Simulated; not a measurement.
A crystal relaxed with r2SCAN has space group R-3:H (No. 148) and a = 7.004 Å, c = 18.751 Å.

```csv
atom,site,x,y,z
Na,6c,0.0000,0.0000,0.1965
Na,3b,0.3333,0.6667,0.1667
Y,3a,0.0000,0.0000,0.0000
Xx,18f,0.0213,0.3094,0.0860
```

The r2SCAN gap is indirect, 5.86 eV (k = (0.073, 0.177, 0.260) to L), below the direct gap of 5.94 eV at L–Γ (0.20 of the way from L). A second conduction valley, at F, lies only 19 meV higher, so their order isn't settled. The HSE06 gap is indirect, 6.78 eV (k = (0.073, 0.177, 0.260) to L), below the direct gap of 6.87 eV at L–Γ (0.20 of the way from L). A second conduction valley, at F, lies only 12 meV higher, so their order isn't settled. With PBE0 the valence top lies at k = (0.073, 0.177, 0.260) and the conduction bottom at L, 7.54 eV higher; the smallest vertical gap, at L–Γ (0.20 of the way from L), is 7.64 eV. A second conduction valley, at F, lies only 13 meV higher, so their order isn't settled. Meshes: r2SCAN 4×4×4, HSE06 4×4×4, PBE0 4×4×4. r2SCAN's ε∞ is 2.5 along x and y, 2.6 along z.

Question: Which element is Xx?
A. F
B. Br
C. Cl
D. H

Answer: C. Xx is Cl: Na3YCl6 (R-3) from a database structure. Around Na lie 6 Cl at 2.74–2.95 Å; around Na lie 6 Cl at 2.80 Å; around Y lie 6 Cl at 2.64 Å; around Cl lie 1 Y at 2.64 Å and 3 Na at 2.74–2.95 Å.

No spin polarisation and no zero-point or thermal motion.

Where an edge lies off the special points, it is a point of the mesh or the k point where a search put PBE's edge or least direct gap, reused for the other functionals, whose own edges may lie a little apart.

Coordinates of k points refer to the reciprocal vectors of the primitive cell of the runs.

Time and hardware: 8 timed runs behind this (inputs of 10 atoms) took 2.1 s to 2.6 min of wall time each (median 15 s), on 4 threads of Intel Xeon 6975P-C (Granite Rapids). Of these: PBE band structure, 4 s; r2SCAN single point, 5.2 s; PBE relaxation, 7.6 s; r2SCAN relaxation, 23 s; PBE0 single point, 2.6 min; HSE06 single point, 2.6 min. This isn't a like-for-like benchmark. The hosts were shared, and the program was a development build.
